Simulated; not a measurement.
**MgB2: the effect of functional**

MgB2:

```
CELL_PARAMETERS angstrom
3.12560 0.00000 0.00000
-1.56280 2.70685 0.00000
0.00000 0.00000 3.56936
ATOMIC_POSITIONS crystal
Mg 0.00000 0.00000 0.00000
B 0.66667 0.33333 0.50000
B 0.33333 0.66667 0.50000
```

The cell isn't the ideal one: volume scaled by 1.04.

Alike in all runs:

| Item | Value |
| --- | --- |
| Program | unnamed code |
| Task | single point |
| Potentials or basis | all-electron LAPW, scalar-relativistic |
| Basis error allowed | 0.002 eV/atom |
| k mesh | 10 × 10 × 8 |
| Occupations | fermi-dirac, width 0.05 eV |
| Spin | no spin polarisation |

| functional | cutoff | pressure (GPa) |
| --- | --- | --- |
| LDA | 265 eV (chosen from the basis error) | -12.4 |
| PBEsol | 262 eV (chosen from the basis error) | ? |
| r2SCAN | 262 eV (chosen from the basis error) | -7.6 |

Problem. What does the run with functional PBEsol give?

Solution. Pressure -8.3 GPa.

Wall-clock times with 3 atoms in the input: PBEsol single point, 3.1 s; LDA single point, 3.4 s; r2SCAN single point, 3.7 s. They ran on 2 threads of Arm Neoverse V2. The times give a sense of scale, and aren't a controlled comparison. The hosts were shared, so the times are rough. The program was a development build.
